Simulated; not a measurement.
A crystal relaxed with r2SCAN in a plane-wave code has space group F-43m (No. 216) and a = 5.947 Å.

```
atom  site       x       y       z
  Mg    4a  0.0000  0.0000  0.0000
  Xx    4d  0.2500  0.2500  0.7500
```

With r2SCAN the gap is 3.33 eV and direct, at Γ. HSE06 gives a direct gap of 3.62 eV at Γ. Meshes: r2SCAN 8×8×8, HSE06 6×6×6. r2SCAN's ε∞ is 4.2 in all directions.

Problem. Which element is Xx?
A. O
B. Se
C. S
D. Te

Solution. B. Xx is Se: a 2-atom cell of MgSe (F-43m) from a materials database. Mg has 4 Se at 2.58 Å; Se has 4 Mg at 2.58 Å.

No spin polarisation and no zero-point or thermal motion.

The runs are scalar-relativistic, without spin-orbit coupling.

The meshes of the hybrids are coarse, so their gaps aren't converged to the digits shown.

Cost: 8 timed runs behind this (inputs of 2 atoms) took 2.8 to 89 s of wall time each (median 8.1 s), on 2 threads of Arm Neoverse N1. The hosts were shared with other jobs. The program was a development build.
